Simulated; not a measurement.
Crystal: Sn.

```
Sn
1.0
    -1.89465    1.89465    1.89465
     1.89465   -1.89465    1.89465
     1.89465    1.89465   -1.89465
Sn
1
Cartesian
  0.0000 0.0000 0.0000
```

This isn't the form of Sn at room conditions, which is tetragonal (white tin).

Base run:

* Program: an electronic-structure code
* Functional: r2SCAN
* Potentials or basis: all-electron LAPW, scalar-relativistic
* Cutoff: 171 eV
* Density cutoff: 684 eV
* Basis error allowed: 0.001 eV/atom
* k mesh: 10 × 10 × 10
* Occupations: fermi-dirac, width 0.05 eV
* Spin: no spin polarisation

Its results: pressure -0.7 GPa.

After a change of settings the same cell gave: pressure -2.2 GPa. Which change was it?
A. functional from r2SCAN to PBEsol
B. functional from r2SCAN to LDA
C. functional from r2SCAN to LDA; occupations from fermi-dirac, width 0.05 eV to gaussian, width 0.02 eV

A.

Not every run made on this cell is shown here.

Time and hardware: 7 timed runs behind this took 2.5 to 8.4 s of wall time each (median 2.9 s), on one thread of various AMD EPYC and Intel Xeon processors. The hosts were shared, so the times are rough. The program was a development build.
